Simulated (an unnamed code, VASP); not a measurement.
## Two plane-wave programs on CuO

INCAR

```
SYSTEM = CuO
ALGO = Normal
EDIFF = 1E-6
ENCUT = 520
GGA = PE
ISIF = 2
ISMEAR = 0
LASPH = .TRUE.
LCHARG = .TRUE.
LELF = .TRUE.
LREAL = .FALSE.
LVHAR = .TRUE.
LWAVE = .FALSE.
NBANDS = 16
NELM = 100
PREC = Accurate
SIGMA = 0.1
```

Contents of KPOINTS:

```
k-points
0
G
  18 18 18
  0 0 0
```

The input POSCAR:

```
CuO
1.0
    0.0000000000      2.1885865368      2.1885865368
    2.1885865368      0.0000000000      2.1885865368
    2.1885865368      2.1885865368      0.0000000000
Cu O
1 1
Direct
    0.0000000000      0.0000000000      0.0000000000
    0.5000000000      0.5000000000      0.5000000000
```

Input for the unnamed code:

```yaml
crystal:
  lattice:
    - [0.0, 2.1885865368, 2.1885865368]
    - [2.1885865368, 0.0, 2.1885865368]
    - [2.1885865368, 2.1885865368, 0.0]
  atoms:
    - { symbol: Cu, position: [0.0, 0.0, 0.0] }
    - { symbol: O, position: [0.5, 0.5, 0.5] }
basis:
  ecutwfc: 420
kpoints:
  mp_grid: { grid: [18, 18, 18] }
hamiltonian:
  xc: pbe
scf:
  occupations: { method: gaussian, width: 0.1 }
output:
  forces: true
  stress: true
  eigenvalues: true
```

Alike in both runs: task single point; functional PBE; k mesh 18 × 18 × 18; occupations gaussian, width 0.1 eV; no spin polarisation.

|  | VASP | unnamed code |
| --- | --- | --- |
| version | VASP 6.6.1 | unnamed code |
| potentials or method | VASP PAW PBE potentials, release 64 (Cu, O) | scalar-relativistic, plane waves, PAW |
| plane-wave cutoff (eV) | 520 | 420 |
| valence electrons in the cell | 17 | 25 |

|  | VASP | unnamed code | unnamed code less VASP |
| --- | --- | --- | --- |
| gap on the k mesh at the Fermi level (eV) | none | none | - |
| pressure (GPa) | -13.1 | -13.1 | -0.03 |

A gap of «none» marks a metal or a gap that the smearing closes. The two sets of potentials don't hold the same shells in valence.

Caveats: an odd number of electrons without spin polarisation forces a metal; a magnetic or distorted state may lie lower; the run has no spin polarisation; semilocal functionals often make such compounds metallic where correlation or magnetic order opens a gap, which also shifts bond lengths.

Run times:

- unnamed code: 7.8 s of wall time on 1 thread (processor not recorded), started by `dft run input.yaml --threads 1 --pin off --max-ram 2560MiB --backend cpu --events-out ev --progress --plain --runs-dir out`.

Each run was timed once on a host shared with other jobs, which can slow it. A time includes anything else that the run computed. The unnamed code was a development build.
